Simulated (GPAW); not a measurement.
# LuAs (Fm-3m) in GPAW: further runs

The runs below take LuAs through band structure, one-shot levels on a semilocal density, with PBE, LDA, MS2.

Program: GPAW 26.7.0. These are calculated values, not measurements. Logs are shortened: lines on timing, memory, paths and dates and some standing lists are left out, and cuts for length are marked. The log counts tension as positive stress, the text compression.

### Step 1. The structure

The structure is cubic, space group Fm-3m (No. 225). Conventional cell: a = 5.676 Å, b = 5.676 Å, c = 5.676 Å, α = 90.00°, β = 90.00°, γ = 90.00°. Lu (site symmetry m-3m) has 6 As at 2.84 Å as nearest neighbours. As (site symmetry m-3m) is surrounded by 6 Lu at 2.84 Å.

The cell is a database's computed one.

### Step 2. Band structure, PBE

File run.py:

```python
import spglib
from ase import Atoms
from ase.dft.bandgap import bandgap
from ase.io import read, write
from gpaw import GPAW

atoms = read('LuAs.cif')
cell, positions, numbers = spglib.find_primitive(
    (atoms.cell[:], atoms.get_scaled_positions(), atoms.numbers), symprec=1e-4)
atoms = Atoms(numbers, cell=cell, scaled_positions=positions, pbc=True)

calc = GPAW(mode='fd',
            h=0.2,
            xc='PBE',
            kpts={'size': (7, 7, 7), 'gamma': True},
            occupations={'name': 'fermi-dirac', 'width': 0.05},
            nbands=29,
            convergence={'density': 1e-05, 'energy': 1e-05},
            maxiter=150,
            txt='gpaw.txt')
atoms.calc = calc
energy = atoms.get_potential_energy()
forces = atoms.get_forces()
calc.write('gs.gpw')
write('result.traj', atoms)
print(f'Energy: {energy:.6f} eV')
print('Forces (eV/A):')
print(forces.round(4))
print('Fermi level:', round(calc.get_fermi_level(), 4), 'eV')
print(f'Gap: {bandgap(calc)[0]:.4f} eV, direct: {bandgap(calc, direct=True)[0]:.4f} eV')

path = atoms.cell.bandpath('GXWKGLUWLK,UX', npoints=100, eps=1e-4)
bs_calc = calc.fixed_density(kpts=path, symmetry='off', nbands=42,
                             convergence={'bands': 'CBM+6.0', 'eigenstates': 1e-6}, txt='bands.txt')
bs = bs_calc.band_structure()
bs.write('bs.json')
print(f'Gap on the path: {bandgap(bs_calc)[0]:.4f} eV')
```

File LuAs.cif:

```cif
data_LuAs
_cell_length_a 5.67638149
_cell_length_b 5.67638149
_cell_length_c 5.67638149
_cell_angle_alpha 90.00000000
_cell_angle_beta 90.00000000
_cell_angle_gamma 90.00000000
_space_group_name_H-M_alt 'Fm-3m'
_space_group_name_Hall '-F 4 2 3'
_space_group_IT_number 225
loop_
_space_group_symop_operation_xyz
'x,y,z'
'-x,-y,-z'
'-y,x,z'
'y,-x,-z'
'-x,-y,z'
'x,y,-z'
'y,-x,z'
'-y,x,-z'
'x,-y,-z'
'-x,y,z'
'-y,-x,-z'
'y,x,z'
'-x,y,-z'
'x,-y,z'
'y,x,-z'
'-y,-x,z'
'z,x,y'
'-z,-x,-y'
'z,-y,x'
'-z,y,-x'
'z,-x,-y'
'-z,x,y'
'z,y,-x'
'-z,-y,x'
'-z,x,-y'
'z,-x,y'
'-z,-y,-x'
'z,y,x'
'-z,-x,y'
'z,x,-y'
'-z,y,x'
'z,-y,-x'
'y,z,x'
'-y,-z,-x'
'x,z,-y'
'-x,-z,y'
'-y,z,-x'
'y,-z,x'
'-x,z,y'
'x,-z,-y'
'-y,-z,x'
'y,z,-x'
'-x,-z,-y'
'x,z,y'
'y,-z,-x'
'-y,z,x'
'x,-z,y'
'-x,z,-y'
'x,y+1/2,z+1/2'
'-x,-y+1/2,-z+1/2'
'-y,x+1/2,z+1/2'
[... 62 lines left out ...]
'-z+1/2,-x,-y+1/2'
'z+1/2,-y,x+1/2'
'-z+1/2,y,-x+1/2'
'z+1/2,-x,-y+1/2'
'-z+1/2,x,y+1/2'
'z+1/2,y,-x+1/2'
'-z+1/2,-y,x+1/2'
'-z+1/2,x,-y+1/2'
'z+1/2,-x,y+1/2'
'-z+1/2,-y,-x+1/2'
'z+1/2,y,x+1/2'
'-z+1/2,-x,y+1/2'
'z+1/2,x,-y+1/2'
'-z+1/2,y,x+1/2'
'z+1/2,-y,-x+1/2'
'y+1/2,z,x+1/2'
'-y+1/2,-z,-x+1/2'
'x+1/2,z,-y+1/2'
'-x+1/2,-z,y+1/2'
'-y+1/2,z,-x+1/2'
'y+1/2,-z,x+1/2'
'-x+1/2,z,y+1/2'
'x+1/2,-z,-y+1/2'
'-y+1/2,-z,x+1/2'
'y+1/2,z,-x+1/2'
'-x+1/2,-z,-y+1/2'
'x+1/2,z,y+1/2'
'y+1/2,-z,-x+1/2'
'-y+1/2,z,x+1/2'
'x+1/2,-z,y+1/2'
'-x+1/2,z,-y+1/2'
'x+1/2,y+1/2,z'
'-x+1/2,-y+1/2,-z'
'-y+1/2,x+1/2,z'
'y+1/2,-x+1/2,-z'
'-x+1/2,-y+1/2,z'
'x+1/2,y+1/2,-z'
'y+1/2,-x+1/2,z'
'-y+1/2,x+1/2,-z'
'x+1/2,-y+1/2,-z'
'-x+1/2,y+1/2,z'
'-y+1/2,-x+1/2,-z'
'y+1/2,x+1/2,z'
'-x+1/2,y+1/2,-z'
'x+1/2,-y+1/2,z'
'y+1/2,x+1/2,-z'
'-y+1/2,-x+1/2,z'
'z+1/2,x+1/2,y'
'-z+1/2,-x+1/2,-y'
'z+1/2,-y+1/2,x'
'-z+1/2,y+1/2,-x'
'z+1/2,-x+1/2,-y'
'-z+1/2,x+1/2,y'
'z+1/2,y+1/2,-x'
'-z+1/2,-y+1/2,x'
'-z+1/2,x+1/2,-y'
'z+1/2,-x+1/2,y'
'-z+1/2,-y+1/2,-x'
'z+1/2,y+1/2,x'
'-z+1/2,-x+1/2,y'
'z+1/2,x+1/2,-y'
'-z+1/2,y+1/2,x'
'z+1/2,-y+1/2,-x'
'y+1/2,z+1/2,x'
'-y+1/2,-z+1/2,-x'
'x+1/2,z+1/2,-y'
'-x+1/2,-z+1/2,y'
'-y+1/2,z+1/2,-x'
'y+1/2,-z+1/2,x'
'-x+1/2,z+1/2,y'
'x+1/2,-z+1/2,-y'
'-y+1/2,-z+1/2,x'
'y+1/2,z+1/2,-x'
'-x+1/2,-z+1/2,-y'
'x+1/2,z+1/2,y'
'y+1/2,-z+1/2,-x'
'-y+1/2,z+1/2,x'
'x+1/2,-z+1/2,y'
'-x+1/2,z+1/2,-y'
loop_
_atom_site_label
_atom_site_type_symbol
_atom_site_symmetry_multiplicity
_atom_site_Wyckoff_symbol
_atom_site_fract_x
_atom_site_fract_y
_atom_site_fract_z
_atom_site_occupancy
Lu1 Lu 4 b 0.5000000000 0.0000000000 0.0000000000 1
As1 As 4 a 0.0000000000 0.0000000000 0.0000000000 1
```

Potentials or basis: GPAW PAW data sets (gpaw-data 1.2.1), fd.

Command:

```bash
OMP_NUM_THREADS=1 python run.py
```

gpaw.txt:

```text
__  _  _
 | _ |_)|_||  |
 |__||  | ||/\| - 26.7.0

Input parameters:
  mode=FD(),
  convergence={'density': 1e-05, 'energy': 1e-05},
  h=0.2,
  kpts=MonkhorstPack(size=(7, 7, 7), gamma=True),
  maxiter=150,
  nbands=29,
  occupations=Occupations(name='fermi-dirac', width=0.05),
  xc=XC(name='PBE')

Diagonalizing LCAO Hamiltonian
Converting LCAO to fd mode

                Lu

       As

Atoms  # Å, Bohr magnetons
|   | symbol |        x |        y |        z |    initial magnetic moments |
|---|--------|----------|----------|----------|-----------------------------|
| 0 |     Lu | 2.838191 | 2.838191 | 2.838191 | ( 0.0000,  0.0000,  0.0000) |
| 1 |     As | 0.000000 | 0.000000 | 0.000000 | ( 0.0000,  0.0000,  0.0000) |

Unit cell  # Å
| periodic |        x |        y |        z |  lengths |    angles |
|----------|----------|----------|----------|----------|-----------|
|      yes | 0.000000 | 2.838191 | 2.838191 | 4.013808 | 60.000000 |
|      yes | 2.838191 | 0.000000 | 2.838191 | 4.013808 | 60.000000 |
|      yes | 2.838191 | 2.838191 | 0.000000 | 4.013808 | 60.000000 |

Number of symmetries: 48
Symmetry operations  # r_c * U_cc + t_c -> r_c
|    | kind |            matrix            |
|----|------|------------------------------|
|  0 |  σ   |  1, 0, 0,  1, 0,-1,  1,-1, 0 |
|  1 |  C2  |  1, 0, 0,  1,-1, 0,  1, 0,-1 |
|  2 |  E   |  1, 0, 0,  0, 1, 0,  0, 0, 1 |
|  3 |  σ   |  1, 0, 0,  0, 0, 1,  0, 1, 0 |
|  4 |  C4  |  1, 0,-1,  1, 0, 0,  1,-1, 0 |
|  5 |  S6  |  1, 0,-1,  1,-1, 0,  1, 0, 0 |
|  6 |  σ   |  1, 0,-1,  0, 1,-1,  0, 0,-1 |
|  7 |  C3  |  1, 0,-1,  0, 0,-1,  0, 1,-1 |
|  8 |  S6  |  1,-1, 0,  1, 0, 0,  1, 0,-1 |
|  9 |  C4  |  1,-1, 0,  1, 0,-1,  1, 0, 0 |
| 10 |  C3  |  1,-1, 0,  0,-1, 1,  0,-1, 0 |
| 11 |  σ   |  1,-1, 0,  0,-1, 0,  0,-1, 1 |
| 12 |  σ   |  0, 1, 0,  1, 0, 0,  0, 0, 1 |
| 13 |  C4  |  0, 1, 0,  0, 1,-1, -1, 1, 0 |
| 14 |  C3  |  0, 1, 0,  0, 0, 1,  1, 0, 0 |
| 15 |  S6  |  0, 1, 0, -1, 1, 0,  0, 1,-1 |
| 16 |  C2  |  0, 1,-1,  1, 0,-1,  0, 0,-1 |
| 17 |  σ   |  0, 1,-1,  0, 1, 0, -1, 1, 0 |
| 18 |  S4  |  0, 1,-1,  0, 0,-1,  1, 0,-1 |
| 19 |  C4  |  0, 1,-1, -1, 1, 0,  0, 1, 0 |
| 20 |  C3  |  0, 0, 1,  1, 0, 0,  0, 1, 0 |
| 21 |  σ   |  0, 0, 1,  0, 1, 0,  1, 0, 0 |
| 22 |  S6  |  0, 0, 1,  0,-1, 1, -1, 0, 1 |
| 23 |  C4  |  0, 0, 1, -1, 0, 1,  0,-1, 1 |
| 24 |  S4  |  0, 0,-1,  1, 0,-1,  0, 1,-1 |
| 25 |  C3  |  0, 0,-1,  0, 1,-1,  1, 0,-1 |
| 26 |  C2  |  0, 0,-1,  0,-1, 0, -1, 0, 0 |
| 27 |  S6  |  0, 0,-1, -1, 0, 0,  0,-1, 0 |
| 28 |  S4  |  0,-1, 1,  1,-1, 0,  0,-1, 0 |
| 29 |  C4  |  0,-1, 1,  0, 0, 1, -1, 0, 1 |
| 30 |  C2  |  0,-1, 1,  0,-1, 0,  1,-1, 0 |
| 31 |  σ   |  0,-1, 1, -1, 0, 1,  0, 0, 1 |
| 32 |  C3  |  0,-1, 0,  1,-1, 0,  0,-1, 1 |
| 33 |  S6  |  0,-1, 0,  0, 0,-1, -1, 0, 0 |
| 34 |  S4  |  0,-1, 0,  0,-1, 1,  1,-1, 0 |
| 35 |  C2  |  0,-1, 0, -1, 0, 0,  0, 0,-1 |
| 36 |  C2  | -1, 1, 0,  0, 1, 0,  0, 1,-1 |
| 37 |  S6  | -1, 1, 0,  0, 1,-1,  0, 1, 0 |
| 38 |  S4  | -1, 1, 0, -1, 0, 1, -1, 0, 0 |
| 39 |  C3  | -1, 1, 0, -1, 0, 0, -1, 0, 1 |
| 40 |  S6  | -1, 0, 1,  0, 0, 1,  0,-1, 1 |
| 41 |  C2  | -1, 0, 1,  0,-1, 1,  0, 0, 1 |
| 42 |  C3  | -1, 0, 1, -1, 1, 0, -1, 0, 0 |
| 43 |  S4  | -1, 0, 1, -1, 0, 0, -1, 1, 0 |
| 44 |  C2  | -1, 0, 0,  0, 0,-1,  0,-1, 0 |
| 45 |  i   | -1, 0, 0,  0,-1, 0,  0, 0,-1 |
| 46 |  σ   | -1, 0, 0, -1, 1, 0, -1, 0, 1 |
| 47 |  C2  | -1, 0, 0, -1, 0, 1, -1, 1, 0 |

BZ-sampling:
  Number of BZ points: 343
  Number of IBZ points: 20

  Monkhorst-Pack size: [7, 7, 7]
  Monkhorst-Pack shift: [0, 0, 0]

K-points  # in reciprocal-cell coordinates
|     |                                coordinates |     weight |
|-----|--------------------------------------------|------------|
|   0 | (  0.00000000,   0.00000000,   0.00000000) | 0.00291545 |
|   1 | (  0.14285714,   0.14285714,   0.00000000) | 0.01749271 |
|   2 | (  0.14285714,   0.14285714,   0.14285714) | 0.02332362 |
|   3 | (  0.28571429,   0.14285714,   0.14285714) | 0.03498542 |
|   4 | (  0.28571429,   0.28571429,   0.00000000) | 0.01749271 |
|   5 | (  0.28571429,   0.28571429,   0.14285714) | 0.06997085 |
|   6 | (  0.28571429,   0.28571429,   0.28571429) | 0.02332362 |
|   7 | (  0.42857143,  -0.28571429,  -0.28571429) | 0.03498542 |
|   8 | (  0.42857143,   0.28571429,  -0.42857143) | 0.13994169 |
|   9 | (  0.42857143,   0.28571429,  -0.28571429) | 0.06997085 |
| ... |                                            |            |
|  19 | (  0.42857143,   0.42857143,   0.42857143) | 0.02332362 |

Uniform wave function grid shape: (np.int64(16), np.int64(16), np.int64(16))
Spin-components: 1 (collinear spins)
Bands:           29
Projectors:      13
Spin-degeneracy: 2
Datatype:        complex128

Parallelization:
  kpt:    1
  domain: 1
  band:   1

Density:
  Valence electrons: 30.0
  Components: 1
  Grid points: [16 16 16]
  Charge: 0.0  # |e|

Potential:
  Grid points: [16 16 16]

species:
  Lu:
    name:    Lutetium
    Z:       71.0
    valence: 25
    core:    46
    charge:  0.0  # [|e|]
    compensation charges:
      type: gauss
      rc: 0.35  # [Å]
      lmax: 2
    cutoffs:
      filter: 1.17  # [Å]
      core: 1.59  # [Å]
    projectors
    | kind |    occ | energy [eV] | rcut [Å] |
    |------|--------|-------------|----------|
    |   5s |  2.000 |     -61.058 |    1.164 |
    |   6s |  2.000 |      -4.659 |    1.164 |
    |   5p |  6.000 |     -31.661 |    1.164 |
    |   6p |  0.000 |      -1.345 |    1.164 |
    |   5d |  1.000 |      -1.749 |    1.164 |
    |   4f | 14.000 |      -9.614 |    1.164 |
    |    d |        |      25.463 |    1.164 |
    |    f |        |      17.597 |    1.164 |

    Using partial waves for Lu as LCAO basis

  As:
    name:    Arsenic
    Z:       33.0
    valence: 5
    core:    28
    charge:  0.0  # [|e|]
    compensation charges:
      type: gauss
      rc: 0.33  # [Å]
      lmax: 2
    cutoffs:
      filter: 1.87  # [Å]
      core: 2.96  # [Å]
    projectors
    | kind |    occ | energy [eV] | rcut [Å] |
    |------|--------|-------------|----------|
    |   4s |  2.000 |     -14.487 |    1.058 |
    |   4p |  3.000 |      -5.196 |    1.058 |
    |    s |        |      12.725 |    1.058 |
    |    p |        |      22.016 |    1.058 |
    |    d |        |       0.000 |    1.058 |

    Using partial waves for As as LCAO basis

Reference energy: -457790.208748  # eV

eigensolver:
  PPCG
  Converge bands: occupied
  niter=2

density mixing:
  MSR1-Mixer
  Pratt-step length: 0.05
  Maximum mixing coefficient: 0.75
  Old densities: 10
  SVD Regularization: 0.005
  Good broyden scale: 1.0
  Trust region scale: 1.0
  Backstep threshold: 4.0
  History deletion threshold: 6.0
  Fourier metric: weight=20.0, sigma=0.015

occupation numbers:
  Fermi-Dirac:
    width: 0.0500  # eV

FastPoissonSolver using
    Stencil: 12*3+1=37 point O(h^6) finite-difference Laplacian
    FFT axes: [np.int64(0), np.int64(1), np.int64(2)]
    FST axes: []

xc functional:
  name: PBE with 2 nearest neighbor stencil
interpolation: tri-quintic # 5. degree polynomial

convergence criteria:
- Maximum integral of absolute [dens]ity change: 1e-05 electrons / valence electron
- Maximum [total energy] change in last 3 cyles: 1e-05 eV / valence electron
- Maximum integral of absolute [eigenst]ate change: 4e-08 eV^2 / valence electron
maximum number of iterations: 150

SCF iterations
|iter     | |      energy | eigst |  dens |
|---------|-|-------------|-------|-------|
|iter:   1| |  -12.075200 | -0.48 |       |
|iter:   2| |  -11.976181 | -2.02 | -1.33 |
|iter:   3| |  -11.679497 | -1.49 | -1.37 |
|iter:   4| |  -11.686608 | -2.78 | -1.90 |
|iter:   5| |  -11.688923 | -3.20 | -2.25 |
|iter:   6| |  -11.688924 | -4.18 | -2.97 |
|iter:   7| |  -11.688920c| -5.28 | -3.57 |
|iter:   8| |  -11.688921c| -6.60 | -4.38 |
|iter:   9| |  -11.688921c| -7.87c| -4.85 |
|iter:  10| |  -11.688921c| -8.39c| -6.01c|

Converged in 10 steps
Energy contributions relative to reference atoms: (reference = -457790.208748)

Energy contributions:
  Kinetic:          13.291926
  Coulomb:         -12.449968
  Zero:              0.059865
  External:          0.000000
  Xc:              -12.589604
  Entropy:          -0.002279
  Spinorbit:         0.000000
  ----------------------------
  Free energy:     -11.690061
  Extrapolated:    -11.688921

dipole moment: (-18.769950, -18.769950, -18.769950)  # |e|*Ang

Fermi level: 8.114
Eigenvalues  # (at kpt = [0.000, 0.000, 0.000])
| band index |      eig [eV] | occ [0-2] |
|------------|---------------|-----------|
|          0 |       -47.878 |     2.000 |
|        ... |               |           |
|          4 |        -3.314 |     2.000 |
|          5 |         3.376 |     2.000 |
|          6 |         3.376 |     2.000 |
|          7 |         3.377 |     2.000 |
|          8 |         3.394 |     2.000 |
|          9 |         3.465 |     2.000 |
[... 8 lines left out ...]
|         18 |        10.693 |     0.000 |
|         19 |        10.693 |     0.000 |
|        ... |               |           |
|         28 |        27.334 |     0.000 |

No gap
No difference between direct/indirect transitions

Forces  # eV/Ang
|       x |       y |        z |
|---------|---------|----------|
| 0.00000 | 0.00000 |  0.00000 |  # Lu   0
| 0.00000 | 0.00000 | -0.00000 |  # As   1

# Writing to gs.gpw (mode='')
```

It took 1.8 min on 1 thread of Intel Xeon 6975P-C (Granite Rapids), shared host; peak memory 0.55 GiB.

What came out:

```yaml
Free_energy: -11.6901 eV
Band_gap_along_the_path: none (metal or under the smearing width)
```

Levels at the corners of the path, in eV from the Fermi level:
```csv
point,band 11,band 12,band 13,band 14,band 15,band 16,band 17,band 18,band 19,band 20
Γ,-4.65,-4.64,0.78,0.78,0.78,1.67,1.68,1.68,2.58,2.58
X,-4.67,-4.67,-3.16,-0.73,-0.73,-0.37,3.00,3.76,5.24,5.24
W,-4.67,-4.66,-2.64,-2.64,-2.57,3.20,3.20,3.49,5.25,5.54
K,-4.67,-4.66,-3.05,-2.93,-1.40,1.43,4.44,4.63,5.04,5.46
Γ,-4.65,-4.64,0.78,0.78,0.78,1.67,1.68,1.68,2.58,2.58
L,-4.67,-4.65,-4.64,-1.96,-1.96,3.90,4.35,4.35,4.38,7.45
U,-4.67,-4.66,-3.05,-2.93,-1.40,1.43,4.44,4.63,5.04,5.46
W,-4.67,-4.66,-2.64,-2.64,-2.57,3.20,3.20,3.49,5.25,5.54
L,-4.67,-4.65,-4.64,-1.96,-1.96,3.90,4.35,4.35,4.38,7.45
K,-4.67,-4.66,-3.05,-2.93,-1.40,1.43,4.44,4.63,5.04,5.46
U,-4.67,-4.66,-3.05,-2.93,-1.40,1.43,4.44,4.63,5.04,5.46
X,-4.67,-4.67,-3.16,-0.73,-0.73,-0.37,3.00,3.76,5.24,5.24
```

Caveat: one-centre terms of the f shell are cut off; the real-space grid adds noise to forces; this data set isn't filtered on real-space grids, so forces and energies are noisy; spin-orbit coupling is left out, which moves the levels of the heavy elements.

(Part 1 of 2 ends here.)
